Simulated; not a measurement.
## A series in volume per atom on Gd

Periodic Kohn-Sham DFT of a crystal at fixed atoms; pressure and stress are positive in compression; the energy is the free energy less that of spherical unpolarised free atoms; site moments are those in the method's own spheres, positive along +z. The results are calculated, by an electronic-structure code.

Cell of the first row (space group Im-3m, No. 229):
```
CELL_PARAMETERS angstrom
-1.99070 1.99070 1.99070
1.99070 -1.99070 1.99070
1.99070 1.99070 -1.99070
ATOMIC_POSITIONS crystal
Gd 0.00000 0.00000 0.00000
```

Settings of every row: method all-electron LAPW; functional PBE; relativity scalar; k mesh 14x14x14; filling fermi-dirac; smearing width 0.08 eV; basis error target 0.5 meV/atom; nucleus gaussian.

Atom:
```
element  start moment (bohr magneton)
     Gd                             7
```

Limits: no spin-orbit coupling on heavy atoms; open f shell, the state may not be the lowest; with one magnetic atom in the cell only parallel moments are possible.

```
row  volume per atom (Å³)  energy less free atoms (eV/atom)  pressure (GPa)  cell moment (bohr magneton)
  1                31.554                          -14.0221           1.914                          7.6
  2                32.385                          -14.0295           0.988                        7.605
  3                33.215                          -14.0325            0.16                        7.611
  4                34.045                                 ?               ?                            ?
  5                34.876                          -14.0266          -1.243                         7.62
```

Question: what energy less free atoms and pressure should row 4 give?

Worked fit of energy less free atoms. Take u = (V_r/V)^(2/3) − 1 with V_r = 32.8 Å³ an atom, which is twice the finite (Eulerian) strain; such expansions in the strain, on which the Birch-Murnaghan equation of state is built, carry the rest volume and the bulk modulus. The shown rows have u = 0.02615, 0.00852, -0.00835, -0.04009. Least squares give energy less free atoms = −14.03154 + 0.1704 × u + 7.321 × u² eV/atom; a straight line predicts inner rows, each left out in turn, worse (root mean square 0.005 against 0.00012 eV/atom). The rows lie off it by 0.0000, 0.0001, 0.0000, 0.0000. The withheld row has u = -0.02453, so the fit gives −14.03154 + 0.1704 × (-0.02453) + 7.321 × (-0.02453)² = -14.0313 eV/atom.

The calculation gave -14.0313 eV/atom. The fit meets it to the printed digit.

Worked fit of pressure. Take u = (V_r/V)^(2/3) − 1 with V_r = 32.8 Å³ an atom, which is twice the finite (Eulerian) strain; such expansions in the strain, on which the Birch-Murnaghan equation of state is built, carry the rest volume and the bulk modulus. The shown rows have u = 0.02615, 0.00852, -0.00835, -0.04009. Least squares give pressure = 0.5627 + 49.057 × u + 100.16 × u² GPa; a straight line predicts inner rows, each left out in turn, worse (root mean square 0.069 against 0.00014 GPa). All shown rows lie on it to the printed digit. The withheld row has u = -0.02453, so the fit gives 0.5627 + 49.057 × (-0.02453) + 100.16 × (-0.02453)² = -0.580 GPa.

The calculation gave -0.58 GPa. The fit meets it to the printed digit.

The other values of row 4: cell moment 7.616 bohr magneton.

Run times: 5 timed runs behind this took 36 to 43 s of wall time each (median 37 s), on one thread (processor not recorded). The program was a development build.
